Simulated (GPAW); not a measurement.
# AlGaN2 (P3m1) in GPAW: a series of runs

The runs below take AlGaN2 through band structure, equation of state, with LDA.

Program: GPAW 26.7.0. These are calculated values, not measurements. Logs are shortened: lines on timing, memory, paths and dates and some standing lists are left out, and cuts for length are marked. The log counts tension as positive stress, the text compression.

## 1. Starting point

It takes space group P3m1 (No. 156, trigonal). The conventional cell has a = 3.145 Å, b = 3.145 Å, c = 5.097 Å, α = 90.00°, β = 90.00°, γ = 120.00°. Ga (site symmetry 3m) has 4 N at 1.93 to 1.96 Å as nearest neighbours. Around Al (site symmetry 3m) lie 4 N at 1.89 to 1.90 Å. N (site symmetry 3m) has 1 Al at 1.89 Å and 3 Ga at 1.93 Å as nearest neighbours. Around N (site symmetry 3m) lie 3 Al at 1.90 Å and 1 Ga at 1.96 Å.

The cell comes from a database or a generator and needn't be the stable form of this composition.

## 2. Band structure, LDA

Contents of run.py:

```python
from ase import Atoms
from ase.dft.bandgap import bandgap
from ase.io import write
from ase.units import GPa
from gpaw import GPAW, PW

atoms = Atoms(['Ga', 'Al', 'N', 'N'],
              cell=[[3.1452826441, 0.0, 0.0],
                    [-1.572641322, 2.7238946718, 0.0],
                    [0.0, 0.0, 5.09689373]],
              scaled_positions=[[0.6666666667, 0.3333333333, 0.49717421],
                                [0.0, 0.0, 0.99926377],
                                [0.0, 0.0, 0.62815839],
                                [0.6666666667, 0.3333333333, 0.11180364]],
              pbc=True)

calc = GPAW(mode=PW(800),
            xc='LDA',
            kpts={'size': (8, 8, 4), 'gamma': True},
            occupations={'name': 'fermi-dirac', 'width': 0.05},
            nbands=18,
            convergence={'density': 1e-05, 'energy': 1e-05},
            maxiter=150,
            txt='gpaw.txt')
atoms.calc = calc
energy = atoms.get_potential_energy()
forces = atoms.get_forces()
stress = atoms.get_stress()
calc.write('gs.gpw')
write('result.traj', atoms)
print(f'Energy: {energy:.6f} eV')
print('Forces (eV/A):')
print(forces.round(4))
print('Stress (GPa):', (stress / GPa).round(3))
print('Fermi level:', round(calc.get_fermi_level(), 4), 'eV')
print(f'Gap: {bandgap(calc)[0]:.4f} eV, direct: {bandgap(calc, direct=True)[0]:.4f} eV')

path = atoms.cell.bandpath('GMKGALHA,LM,KH', npoints=60, eps=1e-4)
bs_calc = calc.fixed_density(kpts=path, symmetry='off', nbands=29,
                             convergence={'bands': 'CBM+6.0', 'eigenstates': 1e-6}, txt='bands.txt')
bs = bs_calc.band_structure()
bs.write('bs.json')
print(f'Gap on the path: {bandgap(bs_calc)[0]:.4f} eV')
```

Potentials or basis: the program's PAW data sets (release 1.2.1) made for this functional, pw.

The run is started by

```console
$ OMP_NUM_THREADS=1 python run.py
```

gpaw.txt:

```text
__  _  _
 | _ |_)|_||  |
 |__||  | ||/\| - 26.7.0

Input parameters:
  mode=PW(ecut=800.0),
  convergence={'density': 1e-05, 'energy': 1e-05},
  kpts=MonkhorstPack(size=(8, 8, 4), gamma=True),
  maxiter=150,
  nbands=18,
  occupations=Occupations(name='fermi-dirac', width=0.05),
  xc=XC(name='LDA')

Diagonalizing LCAO Hamiltonian
Converting LCAO to pw mode

       Al

       N
            Ga

            N

Atoms  # Å, Bohr magnetons
|   | symbol |        x |        y |        z |    initial magnetic moments |
|---|--------|----------|----------|----------|-----------------------------|
| 0 |     Ga | 1.572641 | 0.907965 | 2.534044 | ( 0.0000,  0.0000,  0.0000) |
| 1 |     Al | 0.000000 | 0.000000 | 5.093141 | ( 0.0000,  0.0000,  0.0000) |
| 2 |      N | 0.000000 | 0.000000 | 3.201657 | ( 0.0000,  0.0000,  0.0000) |
| 3 |      N | 1.572641 | 0.907965 | 0.569851 | ( 0.0000,  0.0000,  0.0000) |

Unit cell  # Å
| periodic |         x |        y |        z |  lengths |     angles |
|----------|-----------|----------|----------|----------|------------|
|      yes |  3.145283 | 0.000000 | 0.000000 | 3.145283 |  90.000000 |
|      yes | -1.572641 | 2.723895 | 0.000000 | 3.145283 |  90.000000 |
|      yes |  0.000000 | 0.000000 | 5.096894 | 5.096894 | 120.000000 |

Number of symmetries: 6
Symmetry operations  # r_c * U_cc + t_c -> r_c
|   | kind |            matrix            |
|---|------|------------------------------|
| 0 |  σ   |  1, 1, 0,  0,-1, 0,  0, 0, 1 |
| 1 |  E   |  1, 0, 0,  0, 1, 0,  0, 0, 1 |
| 2 |  C3  |  0, 1, 0, -1,-1, 0,  0, 0, 1 |
| 3 |  σ   |  0,-1, 0, -1, 0, 0,  0, 0, 1 |
| 4 |  σ   | -1, 0, 0,  1, 1, 0,  0, 0, 1 |
| 5 |  C3  | -1,-1, 0,  1, 0, 0,  0, 0, 1 |

BZ-sampling:
  Number of BZ points: 256
  Number of IBZ points: 35

  Monkhorst-Pack size: [8, 8, 4]
  Monkhorst-Pack shift: [0.0625, 0.0625, 0.125]

K-points  # in reciprocal-cell coordinates
|     |                                coordinates |     weight |
|-----|--------------------------------------------|------------|
|   0 | (  0.00000000,   0.00000000,   0.00000000) | 0.00390625 |
|   1 | (  0.00000000,   0.00000000,   0.25000000) | 0.00781250 |
|   2 | (  0.00000000,   0.00000000,   0.50000000) | 0.00390625 |
|   3 | (  0.12500000,   0.00000000,  -0.25000000) | 0.02343750 |
|   4 | (  0.12500000,   0.00000000,   0.00000000) | 0.02343750 |
|   5 | (  0.12500000,   0.00000000,   0.25000000) | 0.02343750 |
|   6 | (  0.12500000,   0.00000000,   0.50000000) | 0.02343750 |
|   7 | (  0.25000000,  -0.12500000,   0.00000000) | 0.02343750 |
|   8 | (  0.25000000,  -0.12500000,   0.25000000) | 0.04687500 |
|   9 | (  0.25000000,  -0.12500000,   0.50000000) | 0.02343750 |
| ... |                                            |            |
|  34 | (  0.50000000,   0.50000000,   0.50000000) | 0.01171875 |

Plane wave coefficients: 2273
Cutoff: 800.0 eV

Spin-components: 1 (collinear spins)
Bands:           18
Projectors:      20
Spin-degeneracy: 2
Datatype:        complex128

Parallelization:
  kpt:    1
  domain: 1
  band:   1

Density:
  Valence electrons: 16.0
  Components: 1
  Grid points: [21 21 35]
  Charge: 0.0  # |e|

Potential:
  Grid points: [21 21 35]

species:
  Ga:
    name:    Gallium
    Z:       31.0
    valence: 3
    core:    28
    charge:  0.0  # [|e|]
    compensation charges:
      type: gauss
      rc: 0.37  # [Å]
      lmax: 2
    cutoffs:
      filter: 2.06  # [Å]
      core: 4.17  # [Å]
    projectors
    | kind |    occ | energy [eV] | rcut [Å] |
    |------|--------|-------------|----------|
    |   4s |  2.000 |      -9.167 |    1.164 |
    |   4p |  1.000 |      -2.734 |    1.164 |
    |    s |        |      18.045 |    1.164 |
    |    p |        |      24.478 |    1.164 |
    |    d |        |       0.000 |    1.164 |

    Using partial waves for Ga as LCAO basis

  Al:
    name:    Aluminium
    Z:       13.0
    valence: 3
    core:    10
    charge:  0.0  # [|e|]
    compensation charges:
      type: gauss
      rc: 0.34  # [Å]
      lmax: 2
    cutoffs:
      filter: 1.91  # [Å]
      core: 2.36  # [Å]
    projectors
    | kind |    occ | energy [eV] | rcut [Å] |
    |------|--------|-------------|----------|
    |   3s |  2.000 |      -7.830 |    1.085 |
    |   3p |  1.000 |      -2.783 |    1.085 |
    |    s |        |      19.382 |    1.085 |
    |    p |        |      24.428 |    1.085 |
    |    d |        |       0.000 |    1.085 |

    Using partial waves for Al as LCAO basis

  N:
    name:    Nitrogen
    Z:       7.0
    valence: 5
    core:    2
    charge:  0.0  # [|e|]
    compensation charges:
      type: gauss
      rc: 0.18  # [Å]
      lmax: 2
    cutoffs:
      filter: 1.11  # [Å]
      core: 0.96  # [Å]
    projectors
    | kind |    occ | energy [eV] | rcut [Å] |
    |------|--------|-------------|----------|
    |   2s |  2.000 |     -18.420 |    0.603 |
    |   2p |  3.000 |      -7.237 |    0.529 |
    |    s |        |       8.791 |    0.603 |
    |    p |        |      19.974 |    0.529 |
    |    d |        |       0.000 |    0.577 |

    Using partial waves for N as LCAO basis

Reference energy: -62328.226297  # eV

eigensolver:
  PPCG
  Converge bands: occupied
  niter=2

density mixing:
  MSR1-Mixer
  Pratt-step length: 0.05
  Maximum mixing coefficient: 0.75
  Old densities: 10
  SVD Regularization: 0.005
  Good broyden scale: 1.0
  Trust region scale: 1.0
  Backstep threshold: 4.0
  History deletion threshold: 6.0
  Fourier metric: weight=20.0, sigma=0.015

occupation numbers:
  Fermi-Dirac:
    width: 0.0500  # eV

poisson solver:
  ecut: 6400.0  # eV

xc functional:
  name: None

convergence criteria:
- Maximum integral of absolute [dens]ity change: 1e-05 electrons / valence electron
- Maximum [total energy] change in last 3 cyles: 1e-05 eV / valence electron
- Maximum integral of absolute [eigenst]ate change: 4e-08 eV^2 / valence electron
maximum number of iterations: 150

SCF iterations
|iter     | |      energy | eigst |  dens |
|---------|-|-------------|-------|-------|
|iter:   1| |  -34.329095 | -0.14 |       |
|iter:   2| |  -33.281169 | -1.82 | -0.56 |
|iter:   3| |  -30.322640 | -0.63 | -0.61 |
|iter:   4| |  -30.293039 | -2.85 | -1.27 |
|iter:   5| |  -30.285816 | -3.43 | -1.56 |
|iter:   6| |  -30.285664 | -4.76 | -2.55 |
|iter:   7| |  -30.285669c| -5.51 | -2.97 |
|iter:   8| |  -30.285661c| -6.07 | -3.28 |
|iter:   9| |  -30.285661c| -7.89c| -4.02 |
|iter:  10| |  -30.285661c| -8.10c| -4.68 |
|iter:  11| |  -30.285661c| -8.97c| -5.48c|

Converged in 11 steps
Energy contributions relative to reference atoms: (reference = -62328.226297)

Energy contributions:
  Kinetic:          52.644754
  Coulomb:         -46.345116
  Zero:              0.230762
  External:          0.000000
  Xc:              -36.816060
  Entropy:          -0.000000
  Spinorbit:         0.000000
  ----------------------------
  Free energy:     -30.285661
  Extrapolated:    -30.285661

dipole moment: (-4.553878, -12.580414, 6.729422)  # |e|*Ang

Fermi level: 7.128
Eigenvalues  # (at kpt = [0.000, 0.000, 0.000])
| band index |      eig [eV] | occ [0-2] |
|------------|---------------|-----------|
|          0 |        -9.456 |     2.000 |
|          1 |        -7.099 |     2.000 |
|          2 |        -0.606 |     2.000 |
|          3 |         4.958 |     2.000 |
|          4 |         4.958 |     2.000 |
|          5 |         5.913 |     2.000 |
[... 8 lines left out ...]
|         14 |        18.185 |     0.000 |
|         15 |        18.185 |     0.000 |
|        ... |               |           |
|         17 |        20.841 |     0.000 |

Gap: 3.012 eV
Transition (v -> c):
  (s=0, k=0, n=7, [0.00, 0.00, 0.00]) -> (s=0, k=0, n=8, [0.00, 0.00, 0.00])
No difference between direct/indirect transitions

Forces  # eV/Ang
|        x |       y |        z |
|----------|---------|----------|
| -0.00000 | 0.00000 | -0.05622 |  # Ga   0
|  0.00000 | 0.00000 |  0.01074 |  # Al   1
|  0.00000 | 0.00000 |  0.27085 |  # N    2
|  0.00000 | 0.00000 | -0.22543 |  # N    3

Stress tensor  # eV/Ang^3
|         x |         y |         z |
|-----------|-----------|-----------|
|  0.002781 | -0.000000 | -0.000000 |
| -0.000000 |  0.002781 |  0.000000 |
| -0.000000 |  0.000000 |  0.004778 |

# Writing to gs.gpw (mode='')
```

Wall time 57 s (1 thread of Arm Neoverse V2, shared host); peak memory 0.31 GiB.

What came out:

- Free energy: -30.2857 eV
- Pressure: -0.6 GPa
- Largest force: 0.271 eV/Å
- Band gap on the k mesh: 3.01 eV, direct
- Band gap along the path: 3.01 eV, direct

Forces on the atoms (eV/Å):
```
Ga   0.000  0.000 -0.056
Al   0.000  0.000  0.011
N    0.000  0.000  0.271
N    0.000  0.000 -0.225
```

Levels at the corners of the path, in eV from the valence-band top:
| point | band 6 | band 7 | band 8 | band 9 | band 10 | band 11 |
| --- | --- | --- | --- | --- | --- | --- |
| Γ | -0.10 | 0.00 | 0.00 | 3.01 | 5.56 | 9.67 |
| M | -2.42 | -2.09 | -0.84 | 5.18 | 5.83 | 6.80 |
| K | -2.89 | -2.66 | -2.63 | 4.92 | 8.25 | 8.27 |
| Γ | -0.10 | 0.00 | 0.00 | 3.01 | 5.56 | 9.67 |
| A | -0.84 | -0.23 | -0.23 | 4.98 | 5.72 | 8.90 |
| L | -1.79 | -1.63 | -1.44 | 4.52 | 5.06 | 7.72 |
| H | -3.99 | -1.25 | -1.08 | 6.54 | 6.92 | 7.24 |
| A | -0.84 | -0.23 | -0.23 | 4.98 | 5.72 | 8.90 |
| L | -1.79 | -1.63 | -1.44 | 4.52 | 5.06 | 7.72 |
| M | -2.42 | -2.09 | -0.84 | 5.18 | 5.83 | 6.80 |
| K | -2.89 | -2.66 | -2.63 | 4.92 | 8.25 | 8.27 |
| H | -3.99 | -1.25 | -1.08 | 6.54 | 6.92 | 7.24 |

Caveat: the data sets keep Ga 3d, Li 1s and Be 1s frozen, and some such compounds lay over 1.5 % in volume off other programs. As with any semilocal functional, this LDA gap is likely too small.

## 3. Equation of state, LDA

Contents of run.py:

```python
from ase import Atoms
from ase.eos import EquationOfState
from ase.io import Trajectory
from ase.units import GPa
from gpaw import GPAW, PW

atoms = Atoms(['Ga', 'Al', 'N', 'N'],
              cell=[[3.1452826441, 0.0, 0.0],
                    [-1.572641322, 2.7238946718, 0.0],
                    [0.0, 0.0, 5.09689373]],
              scaled_positions=[[0.6666666667, 0.3333333333, 0.49717421],
                                [0.0, 0.0, 0.99926377],
                                [0.0, 0.0, 0.62815839],
                                [0.6666666667, 0.3333333333, 0.11180364]],
              pbc=True)

traj = Trajectory('eos.traj', 'w')
volumes, energies = [], []
for x in [0.94, 0.96, 0.98, 1.0, 1.02, 1.04, 1.06]:
    a = atoms.copy()
    a.set_cell(atoms.cell * x**(1 / 3), scale_atoms=True)
    calc = GPAW(mode=PW(800),
                xc='LDA',
                kpts={'size': (8, 8, 4), 'gamma': True},
                occupations={'name': 'fermi-dirac', 'width': 0.05},
                nbands=18,
                convergence={'density': 1e-05, 'energy': 1e-05},
                maxiter=150,
                txt=f'eos-{x:.2f}.txt')
    a.calc = calc
    energies.append(a.get_potential_energy(force_consistent=True))
    volumes.append(a.get_volume())
    p = -a.get_stress()[:3].mean() / GPa
    calc.write(f'eos-{x:.2f}.gpw')
    traj.write(a)
    print(f'{x:.2f} {volumes[-1]:10.4f} A^3 {energies[-1]:14.6f} eV {p:9.3f} GPa', flush=True)

v0, e0, B = EquationOfState(volumes, energies, eos='birchmurnaghan').fit()
print(f'V0 = {v0:.4f} A^3, E0 = {e0:.6f} eV, B0 = {B / GPa:.2f} GPa')
```

Potentials or basis: the program's PAW data sets (release 1.2.1) made for this functional, pw.

The run is started by

```console
$ OMP_NUM_THREADS=1 python run.py
```

Wall time 3.2 min (1 thread of Arm Neoverse V2, shared host); peak memory 0.39 GiB.

It converged, with:

| Property | Result |
| --- | --- |
| Equilibrium volume | 10.92 Å³/atom |
| Bulk modulus at fixed shape and positions | 215 GPa |
| Pressure derivative of the bulk modulus | 4.4 |

Energy against volume, from the lowest point:
```csv
volume (Å³/atom),energy (meV/atom)
10.262,30.06
10.480,12.98
10.698,3.24
10.917,0.00
11.135,2.65
11.353,10.63
11.572,23.31
```

Caveat: the data sets keep Ga 3d, Li 1s and Be 1s frozen, and some such compounds lay over 1.5 % in volume off other programs; the cell was scaled at fixed shape and fractional positions, which overstates the stiffness of a crystal with free parameters, most of all of layers and chains.
